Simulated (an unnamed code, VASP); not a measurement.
One calculation of BaO, two programs

INCAR

```
SYSTEM = BaO
ALGO = Normal
EDIFF = 1E-6
ENCUT = 520
GGA = PE
ISIF = 2
ISMEAR = 0
LASPH = .TRUE.
LCHARG = .FALSE.
LREAL = .FALSE.
LWAVE = .FALSE.
NBANDS = 24
NELM = 100
PREC = Accurate
SIGMA = 0.05
```

Contents of KPOINTS:

```
k-points
0
G
  9 9 4
  0 0 0
```

Contents of POSCAR:

```
BaO
1.0
    4.3611560494      0.0000000000      0.0000000000
   -2.1805780247      3.7768719287      0.0000000000
    0.0000000000      0.0000000000      6.6055760000
Ba O
2 2
Direct
    0.6666666667      0.3333333333      0.4899690000
    0.3333333333      0.6666666667      0.9899690000
    0.6666666667      0.3333333333      0.8850310000
    0.3333333333      0.6666666667      0.3850310000
```

Input for the unnamed code:

```yaml
crystal:
  lattice:
    - [4.3611560494, 0.0, 0.0]
    - [-2.1805780247, 3.7768719287, 0.0]
    - [0.0, 0.0, 6.605576]
  atoms:
    - { symbol: Ba, position: [0.6666666667, 0.3333333333, 0.489969] }
    - { symbol: Ba, position: [0.3333333333, 0.6666666667, 0.989969] }
    - { symbol: O, position: [0.6666666667, 0.3333333333, 0.885031] }
    - { symbol: O, position: [0.3333333333, 0.6666666667, 0.385031] }
basis:
  ecutwfc: 420
kpoints:
  mp_grid: { grid: [9, 9, 4] }
hamiltonian:
  xc: pbe
scf:
  occupations: { method: gaussian, width: 0.05 }
output:
  forces: true
  stress: true
  eigenvalues: true
```

The cell comes from a database or a generator and needn't be the stable form of this composition.

Alike in both runs: task single point; functional PBE; k mesh 9 × 9 × 4; occupations gaussian, width 0.05 eV; no spin polarisation.

|  | VASP | unnamed code |
| --- | --- | --- |
| version | VASP 6.6.1 | unnamed code |
| potentials or method | VASP PAW PBE potentials, release 64 (Ba_sv, O) | scalar-relativistic, plane waves, PAW |
| plane-wave cutoff (eV) | 520 | 420 |
| valence electrons in the cell | 32 | 32 |

|  | VASP | unnamed code | unnamed code less VASP |
| --- | --- | --- | --- |
| gap on the k mesh at the Fermi level (eV) | 2.13 | 2.11 | -0.015 |
| least direct gap on the mesh (eV) | 2.53 | 2.52 | -0.007 |
| pressure (GPa) | -0.2 | -1.5 | -1.25 |
| largest component of the traceless stress (GPa) | 0.05 | 0.04 | -0.015 |
| rms of the force components (eV/Å) | 0.008 | 0.002 | -0.0062 |

Atom by atom the forces differ by 0.010 eV/Å (rms over components).

Caveats: spin-orbit coupling is left out, which moves the levels of the heavy elements; an odd mesh through Γ misses points on the zone boundary, where band edges often lie.

Time and hardware:

|  | unnamed code | VASP |
| --- | --- | --- |
| wall time | 20 s | not given |
| run on | 2 threads | 1 core |
| processor | not recorded | Intel Xeon 6975P-C (Granite Rapids) |
| launch command | `dft run input.yaml --threads 2 --pin off --max-ram 2560MiB --backend cpu --events-out ev --progress --plain --runs-dir out` | `mpirun -np 1 vasp_std > vasp.out` |

Each run was timed once on a shared host, so it is rough. A run may also have computed things that aren't shown. The unnamed code was a development build.
